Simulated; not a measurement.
## What DFT gives for Hf₂Au

```
CELL_PARAMETERS angstrom
0.00000 3.26496 0.00000
3.26496 0.00000 0.00000
1.63248 1.63248 -5.86402
ATOMIC_POSITIONS crystal
Hf 0.34000 0.34000 0.32000
Hf 0.66000 0.66000 0.68000
Au 0.00000 0.00000 0.00000
```

Level: PBE, no spin polarisation; 420 eV; 11×11×11 Γ-centred mesh; fermi-dirac occupations (width 0.1 eV); the program, fixed geometry.

Problem. Is there a gap?

Solution. It is a metal, with about 1.2 states/eV a cell as the mean within 0.25 eV of the Fermi level.

Problem. Is it stable against the elements?

Solution. -0.43 eV an atom against the elements' usual phases (free molecules for gases, crystals otherwise, with no correction for O₂ or N₂), so it is bound against them; other compounds may still compete. Relaxing would lower it.

Problem. Where is the largest force?

Solution. The largest is on Hf2 (and as large on other atoms): 0.44 eV/Å, components (0.00, 0.00, 0.44). It makes 129° with the line to a nearest neighbour, Au3 at 2.98 Å.

Problem. What do density and ELF say about some of the short contacts?

Solution. Hf–Au at 2.98 Å: least valence density 0.23 e/Å³ and ELF 0.23 there. Hf–Hf at 3.13 Å: least valence density 0.20 e/Å³ and ELF 0.27 there. Au–Au at 3.27 Å: least valence density 0.19 e/Å³ and ELF 0.21 there. Both are smooth PAW fields, read partly inside the augmentation spheres.

Problem. Give the Bader charges.

Solution. Bader charges in e: Hf +0.77, Au -1.44. In the mean Hf gives up most and Au takes most. There are 2 density maxima away from the nuclei.

Origin: a database entry at a rescaled volume.

Timing: the run behind this (3 atoms in its input) took 37 s of wall time on one thread (processor not recorded). The program was a development build.
